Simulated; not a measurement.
The system is RbFe2As2.

```
Rb As Fe
1.0
    -1.81906    1.81906    7.71132
     1.81906   -1.81906    7.71132
     1.81906    1.81906   -7.71132
Rb As Fe
1 2 2
Direct
  0.00000 0.00000 0.00000
  0.65047 0.65047 0.00000
  0.34953 0.34953 0.00000
  0.25000 0.75000 0.50000
  0.75000 0.25000 0.50000
```

The cell is a database's computed one.

```yaml
Program: an electronic-structure code
Task: relaxation of cell and atoms
Functional: LDA
Potentials_or_basis: built-in PAW
Cutoff: "420 eV (not typed: the program's choice for these potentials)"
k_mesh: 7 × 7 × 7
Occupations: fermi-dirac, width 0.05 eV
Spin: collinear spin, ferromagnetic start
Starting_moments: "[0.0, 0.0, 0.0, 3.0, 3.0] μB"
```

At the start: volume 20.41 Å³/atom.

Question: Where does the relaxation end?

Answer: It ends after 7 steps and the volume is 19.01 Å³/atom (-6.9 %); space group I4/mmm (No. 139, to 0.05 Å); moment 1.21 μB per cell.

The path:
```
step  energy change (eV)  largest force (eV/Å)  volume (Å³)
   1              0.0000                1.4728       102.07
   2             -0.2443                0.7127        96.92
   3             -0.3134                0.0179        93.77
   4             -0.3223                0.0541        94.95
   5             -0.3243                0.0075        95.05
   6             -0.3243                0.0002        95.05
   7             -0.3230                0.0005        95.05
```

Final structure:
```
CELL_PARAMETERS angstrom
-1.82883 1.82883 7.10464
1.82883 -1.82883 7.10464
1.82883 1.82883 -7.10464
ATOMIC_POSITIONS crystal
Rb 0.00000 0.00000 0.00000
As 0.65399 0.65399 0.00000
As 0.34601 0.34601 0.00000
Fe 0.25000 0.75000 0.50000
Fe 0.75000 0.25000 0.50000
```

Caveat: the plane-wave basis is chosen anew once the cell has moved, so the energies of steps on either side of that aren't comparable; only a ferromagnetic start was run, and an antiferromagnetic order may lie lower in energy; the PAW data sets come from PBE, with cores solved anew for the run's functional, which leaves a small shift of forces and pressure.

The LDA cell relaxation behind this (5 atoms in its input) took 30 s on 2 threads of AMD EPYC 9R45 (Zen 5), with a peak memory of 0.63 GiB. Launch command: `dft run input.yaml --threads 2 --pin off --max-ram 5632MiB --backend cpu --events-out ev --progress --plain --runs-dir out`. The host was shared, and the program was a development build.
